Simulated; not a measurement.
A run of the program:

input.yaml

```yaml
crystal:
  lattice:
    - [-1.545, 1.545, 5.027]
    - [1.545, -1.545, 5.027]
    - [1.545, 1.545, -5.027]
  atoms:
    - { symbol: Pd, position: [-0.007828, -0.015588, -0.015368] }
    - { symbol: Ti, position: [0.669922, 0.664983, 0.015361] }
    - { symbol: Ti, position: [0.337381, 0.351135, 0.008751] }
hamiltonian:
  xc: pbe
  pseudopotentials: { kind: paw }
kpoints:
  mp_grid: { grid: [12, 12, 12] }
scf:
  occupations: { method: fermi_dirac, width: 0.05 }
output:
  forces: true
  stress: true
  eigenvalues: true
```

Potentials or basis: built-in PAW.

Command:

```sh
$ dft run input.yaml --threads 2 --pin off --max-ram 5120MiB --backend cpu --events-out ev --progress --plain --runs-dir out
```

Hardware: 2 threads of Arm Neoverse V1 (shared host).

**Question.** How long does it take, and how much memory?

**Answer.** Wall time 38 s on 2 threads of Arm Neoverse V1 (shared host), peak memory 1.1 GiB. Counts: scf iterations 6, plane waves 957, k points 868, bands 26.
